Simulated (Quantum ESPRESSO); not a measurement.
# SnS2 (Berndtite-2T) (P-3m1) in Quantum ESPRESSO: notebook

The runs below take SnS2 (Berndtite-2T) through single point, equation of state, with LDA.

Program: Quantum ESPRESSO 7.5. These are calculated values, not measurements. Logs are shortened: lines on timing, memory, paths and dates and some standing lists are left out, and cuts for length are marked.

## Step 1: The structure

Symmetry: P-3m1, No. 164, trigonal system. Conventional cell: a = 3.639 Å, b = 3.639 Å, c = 5.868 Å, α = 90.00°, β = 90.00°, γ = 120.00°. Sn (site symmetry -3m) is surrounded by 6 S at 2.56 Å. Around S (site symmetry 3m) lie 3 Sn at 2.56 Å.

## Step 2: Single point, LDA, 21.09 Å³/atom

The input, pw.in:

```
&CONTROL
  calculation = 'scf'
  prefix = 'pwscf'
  outdir = './tmp'
  pseudo_dir = './pseudo'
  tprnfor = .true.
  tstress = .true.
  disk_io = 'nowf'
/
&SYSTEM
  ibrav = 0
  nat = 3
  ntyp = 2
  ecutwfc = 72
  nbnd = 20
  occupations = 'smearing'
  smearing = 'fd'
  degauss = 0.00367493
/
&ELECTRONS
  conv_thr = 6d-10
  electron_maxstep = 120
  mixing_beta = 0.5
/
ATOMIC_SPECIES
Sn   118.7100 Sn.upf
S     32.0600 S.upf
CELL_PARAMETERS angstrom
   3.5647138496    0.0000000000    0.0000000000
  -1.7823569248    3.0871327510    0.0000000000
   0.0000000000    0.0000000000    5.7482112859
ATOMIC_POSITIONS crystal
Sn     0.0000000000    0.0000000000    0.0000000000
S      0.6666666667    0.3333333333    0.7500000000
S      0.3333333333    0.6666666667    0.2500000000
K_POINTS automatic
8 8 5 0 0 0
```

Potentials or basis: PseudoDojo 0.4.1 SR LDA standard.

Started as:

```console
OMP_NUM_THREADS=1 pw.x -in pw.in > pw.out
```

pw.out:

```text
This program is part of the open-source Quantum ESPRESSO suite
     for quantum simulation of materials; please cite
         "P. Giannozzi et al., J. Phys.:Condens. Matter 21 395502 (2009);
         "P. Giannozzi et al., J. Phys.:Condens. Matter 29 465901 (2017);
         "P. Giannozzi et al., J. Chem. Phys. 152 154105 (2020);
     in publications or presentations arising from this work. More details at

     Message from routine setup:
     using ibrav=0 with symmetry is DISCOURAGED, use correct ibrav instead

     G-vector sticks info
     --------------------
     sticks:   dense  smooth     PW     G-vecs:    dense   smooth      PW
     Sum         913     913    253                35303    35303    5455

     Using Slab Decomposition

     bravais-lattice index     =            0
     lattice parameter (alat)  =       6.7363  a.u.
     unit-cell volume          =     426.8834 (a.u.)^3
     number of atoms/cell      =            3
     number of atomic types    =            2
     number of electrons       =        26.00
     number of Kohn-Sham states=           20
     kinetic-energy cutoff     =      72.0000  Ry
     charge density cutoff     =     288.0000  Ry
     scf convergence threshold =      6.0E-10
     mixing beta               =       0.5000
     number of iterations used =            8  plain     mixing
     Exchange-correlation= SLA  PW   NOGX NOGC
                           (   1   4   0   0   0   0   0)

     celldm(1)=   6.736333  celldm(2)=   0.000000  celldm(3)=   0.000000
     celldm(4)=   0.000000  celldm(5)=   0.000000  celldm(6)=   0.000000

     crystal axes: (cart. coord. in units of alat)
               a(1) = (   1.000000   0.000000   0.000000 )
               a(2) = (  -0.500000   0.866025   0.000000 )
               a(3) = (   0.000000   0.000000   1.612531 )

     reciprocal axes: (cart. coord. in units 2 pi/alat)
               b(1) = (  1.000000  0.577350 -0.000000 )
               b(2) = (  0.000000  1.154701  0.000000 )
               b(3) = (  0.000000 -0.000000  0.620143 )

     PseudoPot. # 1 for Sn read from file:
     Sn.upf
     Pseudo is Norm-conserving + core correction, Zval = 14.0
     Generated using ONCVPSP code by D. R. Hamann
     Using radial grid of 1608 points,  6 beta functions with:
                l(1) =   0
                l(2) =   0
                l(3) =   1
                l(4) =   1
                l(5) =   2
                l(6) =   2

     PseudoPot. # 2 for S  read from file:
     S.upf
     Pseudo is Norm-conserving + core correction, Zval =  6.0
     Generated using ONCVPSP code by D. R. Hamann
     Using radial grid of 1132 points,  6 beta functions with:
                l(1) =   0
                l(2) =   0
                l(3) =   1
                l(4) =   1
                l(5) =   2
                l(6) =   2

     atomic species   valence    mass     pseudopotential
     Sn               14.00   118.71000     Sn( 1.00)
     S                 6.00    32.06000     S ( 1.00)

     12 Sym. Ops., with inversion, found

   Cartesian axes

     site n.     atom                  positions (alat units)
         1        Sn     tau(   1) = (   0.0000000   0.0000000   0.0000000  )
         2        S      tau(   2) = (   0.5000000   0.2886751   1.2093982  )
         3        S      tau(   3) = (  -0.0000000   0.5773503   0.4031327  )

     number of k points=    40  Fermi-Dirac smearing, width (Ry)=  0.0037
                       cart. coord. in units 2pi/alat
        k(    1) = (   0.0000000   0.0000000   0.0000000), wk =   0.0062500
        k(    2) = (   0.0000000   0.0000000   0.1240286), wk =   0.0125000
        k(    3) = (   0.0000000   0.0000000   0.2480573), wk =   0.0125000
        k(    4) = (   0.0000000   0.1443376   0.0000000), wk =   0.0375000
        k(    5) = (   0.0000000   0.1443376   0.1240286), wk =   0.0375000
        k(    6) = (   0.0000000   0.1443376   0.2480573), wk =   0.0375000
[... 32 lines left out ...]
        k(   39) = (  -0.1250000   0.5051815  -0.1240286), wk =   0.0750000
        k(   40) = (  -0.1250000   0.5051815  -0.2480573), wk =   0.0750000

     Dense  grid:    35303 G-vectors     FFT dimensions: (  40,  40,  60)

     Initial potential from superposition of free atoms

     starting charge      25.9987, renormalised to      26.0000
     Starting wfcs are   17 randomized atomic wfcs +    3 random wfcs

     Self-consistent Calculation

     iteration #  1     ecut=    72.00 Ry     beta= 0.50
     Davidson diagonalization with overlap
     ethr =  1.00E-02,  avg # of iterations =  5.2

     Threshold (ethr) on eigenvalues was too large:
     Diagonalizing with lowered threshold

     Davidson diagonalization with overlap
     ethr =  4.47E-04,  avg # of iterations =  3.0

     total energy              =    -201.44849517 Ry
     estimated scf accuracy    <       0.11640550 Ry
[... 50 lines left out ...]
     iteration #  9     ecut=    72.00 Ry     beta= 0.50
     Davidson diagonalization with overlap
     ethr =  4.25E-11,  avg # of iterations =  1.5

     End of self-consistent calculation

          k = 0.0000 0.0000 0.0000 (  4367 PWs)   bands (ev):

   -13.5619 -13.5619 -13.4943 -13.4599 -13.4599  -6.9790  -4.5729   1.4675
     6.7127   6.7127   7.0376   7.0376   7.4608   9.5647  10.9615  12.8420
    12.8420  16.2604  16.8963  16.8963
[... 63 lines left out ...]
   -13.6537 -13.5159 -13.5073 -13.4296 -13.4274  -5.2393  -4.0331   0.5138
     2.7582   4.9589   5.4129   6.2827   6.8090   8.9677  12.2574  13.4891
    14.0637  14.4416  17.6203  18.3419

          k = 0.0000-0.5774 0.0000 (  4430 PWs)   bands (ev):

   -13.6703 -13.5143 -13.5135 -13.4177 -13.4165  -4.7549  -3.9703   0.1950
     2.6208   4.3834   4.5927   6.2034   7.1183   9.1146  11.7917  13.1256
    13.5502  15.2615  17.8653  18.3774

          k = 0.0000-0.5774 0.1240 (  4408 PWs)   bands (ev):

   -13.6705 -13.5143 -13.5136 -13.4177 -13.4163  -4.7177  -3.9903   0.1124
     2.4205   4.6490   4.6866   6.5002   6.9783   8.8949  11.7957  13.4692
    13.8595  14.2775  17.5316  19.0977

          k = 0.0000-0.5774 0.2481 (  4412 PWs)   bands (ev):

   -13.6708 -13.5144 -13.5137 -13.4177 -13.4161  -4.6496  -4.0307  -0.0071
     2.1427   4.7520   5.3240   6.6390   6.7490   8.8518  11.9609  12.9233
    13.6528  14.4333  17.8366  19.4787

          k = 0.1250 0.2165 0.0000 (  4403 PWs)   bands (ev):
[... 121 lines left out ...]
   -13.6536 -13.5159 -13.5072 -13.4296 -13.4274  -5.2425  -4.0363   0.6457
     2.5445   4.9417   5.1402   6.6772   6.8450   9.3025  11.9902  13.0466
    13.9797  14.3017  18.0190  18.8487

          k =-0.1250 0.3608-0.1240 (  4407 PWs)   bands (ev):

   -13.6273 -13.5309 -13.4936 -13.4560 -13.4270  -5.6383  -3.9574   1.1536
     2.9853   4.3239   5.0337   6.4428   7.1753  10.2019  12.5930  13.5264
    13.7488  14.4117  15.9415  17.7839

          k =-0.1250 0.3608-0.2481 (  4398 PWs)   bands (ev):

   -13.6275 -13.5310 -13.4937 -13.4560 -13.4269  -5.5396  -4.1225   1.1514
     3.0411   4.5523   5.1123   6.4391   6.8677  10.1831  12.5049  13.6303
    13.9974  14.2789  16.7724  16.9715

          k =-0.1250 0.5052-0.1240 (  4407 PWs)   bands (ev):

   -13.6518 -13.5291 -13.5033 -13.4328 -13.4167  -4.8055  -3.8867   0.2345
     2.5441   4.1521   4.6057   6.3545   6.7710   9.6125  12.6071  13.3433
    13.8914  14.3316  17.2913  18.7189

          k =-0.1250 0.5052-0.2481 (  4411 PWs)   bands (ev):

   -13.6521 -13.5292 -13.5034 -13.4328 -13.4165  -4.7306  -3.9507   0.1586
     2.3460   4.0654   4.9083   6.5319   7.0022   9.6640  12.3431  13.3166
    13.8528  14.1379  17.2699  18.2224

     the Fermi energy is     8.1525 ev

!    total energy              =    -201.47365318 Ry
     estimated scf accuracy    <          4.6E-10 Ry
     smearing contrib. (-TS)   =      -0.00000001 Ry
     internal energy E=F+TS    =    -201.47365317 Ry

     The total energy is F=E-TS. E is the sum of the following terms:
     one-electron contribution =     -80.54401309 Ry
     hartree contribution      =      55.37371267 Ry
     xc contribution           =     -56.28053256 Ry
     ewald contribution        =    -120.02282019 Ry

     convergence has been achieved in   9 iterations

     Forces acting on atoms (cartesian axes, Ry/au):

     atom    1 type  1   force =     0.00000000    0.00000000    0.00000000
     atom    2 type  2   force =    -0.00000000    0.00000000   -0.02650232
     atom    3 type  2   force =     0.00000000    0.00000000    0.02650232

     Total force =     0.037480     Total SCF correction =     0.000037

     Computing stress (Cartesian axis) and pressure

          total   stress  (Ry/bohr**3)                   (kbar)     P=       53.45
   0.00037862   0.00000000  -0.00000000           55.70        0.00       -0.00
   0.00000000   0.00037862  -0.00000000            0.00       55.70       -0.00
  -0.00000000  -0.00000000   0.00033282           -0.00       -0.00       48.96

=------------------------------------------------------------------------------=
   JOB DONE.
=------------------------------------------------------------------------------=
```

Wall time 36 s (1 thread of AMD EPYC 7B13 (Zen 3), shared host); peak memory 0.11 GiB.

What came out:

```yaml
Free_energy: -2741.1887 eV
Pressure: 5.3 GPa
Largest_force: 0.681 eV/Å
Band_gap_on_the_k_mesh: 1.39 eV, indirect (least direct gap 1.92 eV)
```

Caveat: spin-orbit coupling is left out, which moves the levels of the heavy elements; an odd mesh through Γ misses points on the zone boundary, where band edges often lie.

## Step 3: Single point, LDA, 21.53 Å³/atom

Changes to pw.in since step 2:

```diff
@@ -28,5 +28,5 @@
 CELL_PARAMETERS angstrom
-   3.5647138496    0.0000000000    0.0000000000
-  -1.7823569248    3.0871327510    0.0000000000
-   0.0000000000    0.0000000000    5.7482112859
+   3.5898182954    0.0000000000    0.0000000000
+  -1.7949091477    3.1088738388    0.0000000000
+   0.0000000000    0.0000000000    5.7886929809
 ATOMIC_POSITIONS crystal
```

Potentials or basis: PseudoDojo 0.4.1 SR LDA standard.

Started as:

```console
OMP_NUM_THREADS=1 pw.x -in pw.in > pw.out
```

It took 34 s on 1 thread of AMD EPYC 7B13 (Zen 3), shared host; peak memory 0.12 GiB.

It converged, with:

```yaml
Free_energy: -2741.2243 eV
Pressure: 3.1 GPa
Largest_force: 0.442 eV/Å
Band_gap_on_the_k_mesh: 1.35 eV, indirect (least direct gap 1.87 eV)
```

Caveat: spin-orbit coupling is left out, which moves the levels of the heavy elements; an odd mesh through Γ misses points on the zone boundary, where band edges often lie.

## Step 4: Single point, LDA, 21.98 Å³/atom

Changes to pw.in since step 3:

```diff
@@ -28,5 +28,5 @@
 CELL_PARAMETERS angstrom
-   3.5898182954    0.0000000000    0.0000000000
-  -1.7949091477    3.1088738388    0.0000000000
-   0.0000000000    0.0000000000    5.7886929809
+   3.6145764453    0.0000000000    0.0000000000
+  -1.8072882227    3.1303150256    0.0000000000
+   0.0000000000    0.0000000000    5.8286162630
 ATOMIC_POSITIONS crystal
```

Started as:

```console
OMP_NUM_THREADS=1 pw.x -in pw.in > pw.out
```

It took 38 s on 1 thread of AMD EPYC 7B13 (Zen 3), shared host; peak memory 0.12 GiB.

It converged, with:

* Free energy: -2741.2424 eV
* Pressure: 1.2 GPa
* Largest force: 0.223 eV/Å
* Band gap on the k mesh: 1.30 eV, indirect (least direct gap 1.82 eV)

Caveat: spin-orbit coupling is left out, which moves the levels of the heavy elements; an odd mesh through Γ misses points on the zone boundary, where band edges often lie.

## Step 5: Single point, LDA, 22.43 Å³/atom

Changes to pw.in since step 4:

```diff
@@ -28,5 +28,5 @@
 CELL_PARAMETERS angstrom
-   3.6145764453    0.0000000000    0.0000000000
-  -1.8072882227    3.1303150256    0.0000000000
-   0.0000000000    0.0000000000    5.8286162630
+   3.6390000000    0.0000000000    0.0000000000
+  -1.8195000000    3.1514664444    0.0000000000
+   0.0000000000    0.0000000000    5.8680000000
 ATOMIC_POSITIONS crystal
```

Started as:

```console
OMP_NUM_THREADS=1 pw.x -in pw.in > pw.out
```

It took 39 s on 1 thread of AMD EPYC 7B13 (Zen 3), shared host; peak memory 0.12 GiB.

The run converged. Its results:

- Free energy: -2741.2450 eV
- Pressure: -0.6 GPa
- Largest force: 0.021 eV/Å
- Band gap on the k mesh: 1.26 eV, indirect (least direct gap 1.71 eV)

Caveat: spin-orbit coupling is left out, which moves the levels of the heavy elements; an odd mesh through Γ misses points on the zone boundary, where band edges often lie.

## Step 6: Single point, LDA, 22.88 Å³/atom

Changes to pw.in since step 5:

```diff
@@ -28,5 +28,5 @@
 CELL_PARAMETERS angstrom
-   3.6390000000    0.0000000000    0.0000000000
-  -1.8195000000    3.1514664444    0.0000000000
-   0.0000000000    0.0000000000    5.8680000000
+   3.6631000401    0.0000000000    0.0000000000
+  -1.8315500200    3.1723376913    0.0000000000
+   0.0000000000    0.0000000000    5.9068620597
 ATOMIC_POSITIONS crystal
```

Potentials or basis: PseudoDojo 0.4.1 SR LDA standard.

Started as:

```console
OMP_NUM_THREADS=1 pw.x -in pw.in > pw.out
```

Wall time 40 s (1 thread of AMD EPYC 7B13 (Zen 3), shared host); peak memory 0.13 GiB.

The run converged. Its results:

```
Free energy            : -2741.2337 eV
Pressure               : -2.1 GPa
Largest force          : 0.164 eV/Å
Band gap on the k mesh : 1.22 eV, indirect (least direct gap 1.59 eV)
```

Caveat: spin-orbit coupling is left out, which moves the levels of the heavy elements; an odd mesh through Γ misses points on the zone boundary, where band edges often lie.

## Step 7: Single point, LDA, 23.33 Å³/atom

Changes to pw.in since step 6:

```diff
@@ -28,5 +28,5 @@
 CELL_PARAMETERS angstrom
-   3.6631000401    0.0000000000    0.0000000000
-  -1.8315500200    3.1723376913    0.0000000000
-   0.0000000000    0.0000000000    5.9068620597
+   3.6868870705    0.0000000000    0.0000000000
+  -1.8434435353    3.1929378640    0.0000000000
+   0.0000000000    0.0000000000    5.9452193816
 ATOMIC_POSITIONS crystal
```

Started as:

```console
OMP_NUM_THREADS=1 pw.x -in pw.in > pw.out
```

Run time: 44 s. Hardware: 1 thread of AMD EPYC 7B13 (Zen 3), shared host; peak memory 0.12 GiB.

Results (log left out):

```
Free energy            : -2741.2100 eV
Pressure               : -3.5 GPa
Largest force          : 0.334 eV/Å
Band gap on the k mesh : 1.18 eV, indirect (least direct gap 1.49 eV)
```

Caveat: spin-orbit coupling is left out, which moves the levels of the heavy elements; an odd mesh through Γ misses points on the zone boundary, where band edges often lie.

## Step 8: Single point, LDA, 23.78 Å³/atom

Changes to pw.in since step 7:

```diff
@@ -28,5 +28,5 @@
 CELL_PARAMETERS angstrom
-   3.6868870705    0.0000000000    0.0000000000
-  -1.8434435353    3.1929378640    0.0000000000
-   0.0000000000    0.0000000000    5.9452193816
+   3.7103710608    0.0000000000    0.0000000000
+  -1.8551855304    3.2132755961    0.0000000000
+   0.0000000000    0.0000000000    5.9830880420
 ATOMIC_POSITIONS crystal
```

Started as:

```console
OMP_NUM_THREADS=1 pw.x -in pw.in > pw.out
```

Run time: 43 s. Hardware: 1 thread of AMD EPYC 7B13 (Zen 3), shared host; peak memory 0.13 GiB.

The run converged. Its results:

```yaml
Free_energy: -2741.1754 eV
Pressure: -4.7 GPa
Largest_force: 0.491 eV/Å
Band_gap_on_the_k_mesh: 1.14 eV, indirect (least direct gap 1.39 eV)
```

Caveat: spin-orbit coupling is left out, which moves the levels of the heavy elements; an odd mesh through Γ misses points on the zone boundary, where band edges often lie.

## Step 9: Equation of state, LDA

Potentials or basis: PseudoDojo 0.4.1 SR LDA standard.

This step only gathers the single runs of the series.

Results:

- Equilibrium volume: 22.28 Å³/atom
- Bulk modulus at fixed shape and positions: 85 GPa
- Pressure derivative of the bulk modulus: 4.7

Energy against volume, from the lowest point:
```csv
volume (Å³/atom),energy (meV/atom)
21.086,18.76
21.535,6.90
21.983,0.86
22.432,0.00
22.880,3.76
23.329,11.65
23.778,23.19
```

Caveat: the cell was scaled at fixed shape and fractional positions, which overstates the stiffness of a crystal with free parameters, most of all of layers and chains.
